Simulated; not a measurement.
Crystal: Yb.

```
Yb
1.0
    -2.15148    2.15148    2.15148
     2.15148   -2.15148    2.15148
     2.15148    2.15148   -2.15148
Yb
1
Direct
  0.00000 0.00000 0.00000
```

This isn't the form of Yb at room conditions, which is fcc.

- Program: an electronic-structure code
- Task: relaxation of cell and atoms
- Functional: PBEsol
- Potentials or basis: all-electron LAPW, scalar-relativistic
- Basis error allowed: 0.001 eV/atom
- k mesh: 9 × 9 × 9
- Occupations: fermi-dirac, width 0.05 eV
- Spin: collinear spin, ferromagnetic start
- Starting moments: [1.0] μB

At the start: volume 39.84 Å³/atom.

**Question.** Where does the relaxation end?

**Answer.** Over 5 steps the energy falls by 104.0 meV/atom and the volume is 31.77 Å³/atom (-20.2 %); space group Im-3m (No. 229, to 0.05 Å); moment 0.00 μB per cell.

Step by step:
```
step  energy change (eV)  largest force (eV/Å)  volume (Å³)
   1              0.0000                0.0000        39.84
   2             -0.0606                0.0000        36.60
   3             -0.1038                0.0000        31.37
   4             -0.1040                0.0000        31.77
   5             -0.1040                0.0000        31.77
```

Final structure:
```xyz
1
Lattice="-1.9952 1.9952 1.9952 1.9952 -1.9952 1.9952 1.9952 1.9952 -1.9952" Properties=species:S:1:pos:R:3 pbc="T T T"
Yb    0.0000    0.0000    0.0000
```

Caveat: an open f shell can end in a state above the lowest; the volume moved by over 15 %; the starting moments weren't kept.

The PBEsol cell relaxation behind this took 22 s of wall time on 2 threads of Arm Neoverse V2, with a peak memory of 0.35 GiB. The command was `dft run input.yaml --threads 2 --pin off --max-ram 6144MiB --backend cpu --events-out ev --progress --plain --runs-dir out`. The host was shared, so the time is rough. The program was a development build.
